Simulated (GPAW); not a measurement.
Runs of GPAW 26.7.0 on Al2Cu. Symmetry: P4/mmm, No. 123, tetragonal system. Conventional cell: a = 4.105 Å, b = 4.105 Å, c = 2.891 Å, α = 90.00°, β = 90.00°, γ = 90.00°. Cu (site symmetry 4/mmm) has 8 Al at 2.51 Å as nearest neighbours. Al (site symmetry mmm) has 4 Cu at 2.51 Å as nearest neighbours. The cell comes from a database or a generator and needn't be the stable form of this composition.

```csv
task,level,potentials or basis,cell,k mesh,optimizer,fmax,max steps,convergence,band path,gap on the mesh (eV),pressure (GPa),relaxed volume (Å³/atom)
relaxation of cell and atoms,PBEsol,"PAW data sets generated in the run's folder for this functional, pw",relaxed,6 × 6 × 8,BFGS,0.02 eV/Å,60,density=1e-05 forces=0.0001,-,none,-0.1,(a)
relaxation of cell and atoms,PBEsol+D3(BJ)+ATM,"PAW data sets generated in the run's folder for this functional, pw",relaxed,6 × 6 × 8,BFGS,0.02 eV/Å,60,density=1e-05 forces=0.0001,-,none,-0.1,15.48
relaxation of cell and atoms,PBEsol+D3,"PAW data sets generated in the run's folder for this functional, pw",relaxed,6 × 6 × 8,BFGS,0.02 eV/Å,60,density=1e-05 forces=0.0001,-,none,0.0,15.54
band structure,PBEsol,"PAW data sets generated in the run's folder for this functional, pw",as given,7 × 7 × 9,-,-,-,-,"GXMGZRAZ,XR,MA",-,-1.8,-
```

Alike in all rows: no spin polarisation; cutoff (eV) 600; smearing fermi-dirac 0.05 eV.

**Question.** Estimate the missing entries.

**Answer.** (a) 15.96.

Caveats: with this Cu data set, volumes or pressures lay over 1.5 % or 2 GPa off other programs in two to four cells of ten; the real-space grid changes only in steps as the cell moves (some runs); pairwise dispersion overbinds metals, which lowers pressure and volume (some runs).

A k mesh can miss the band edges.

A gap of «none» marks a metal or a gap under the smearing width.

Not every run made on this cell is shown here.

Cost: 4 timed runs behind this (inputs of 3 atoms) took 77 s to 3.5 min of wall time each, on one thread of Arm Neoverse V1. For example: PBEsol band structure, 77 s; PBEsol cell relaxation, 3.1 min; PBEsol+D3 cell relaxation, 3.4 min. This isn't a like-for-like benchmark. The hosts were shared with other jobs.
